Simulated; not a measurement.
The system is LuNiC2.

```
CELL_PARAMETERS angstrom
3.44770 0.00000 0.00000
0.00000 2.22836 2.95700
0.00000 -2.22836 2.95700
ATOMIC_POSITIONS crystal
Lu 0.00000 0.99823 0.99823
Ni 0.50000 0.38891 0.38891
C 0.50000 0.54479 0.85307
C 0.50000 0.85307 0.54479
```

The cell is a database's computed one.

Base run:

```yaml
Program: an electronic-structure code
Functional: PBEsol
Potentials_or_basis: built-in PAW
Cutoff: "420 eV (not typed: the program's choice for these potentials)"
k_mesh: 7 × 6 × 6
Occupations: fermi-dirac, width 0.05 eV
Spin: collinear spin, ferromagnetic start
Starting_moments: "[0.0, 1.5, 0.0, 0.0] μB"
Fixed_moment: 1.5 μB
```

Its results: pressure 0.5 GPa; site moments Lu +0.17; Ni +0.59; C +0.07 μB; largest force 0.715 eV/Å.

The run is repeated on the same cell with these changes: fixed moment from 1.5 μB to 0.5 μB; moments at the start from [0.0, 1.5, 0.0, 0.0] to [0.0, 0.5, 0.0, 0.0]. What comes out?

Pressure -2.0 GPa; site moments Lu +0.06; Ni +0.19; C +0.02 μB; largest force 0.192 eV/Å.

Caveats: the total moment is fixed, so each spin has its own Fermi level; the PAW data sets come from PBE, with cores solved anew for the run's functional, which leaves a small shift of forces and pressure; the thresholds are loose for stress.

Of two timed runs behind this (PBEsol single point; inputs of 4 atoms), the shorter took 4.5 s of wall time and the longer 5.7 s, on 2 threads of AMD EPYC 9R45 (Zen 5). Launch command: `dft run input.yaml --threads 2 --pin off --max-ram 5632MiB --backend cpu --events-out ev --progress --plain --runs-dir out`. The hosts were shared, and the program was a development build.
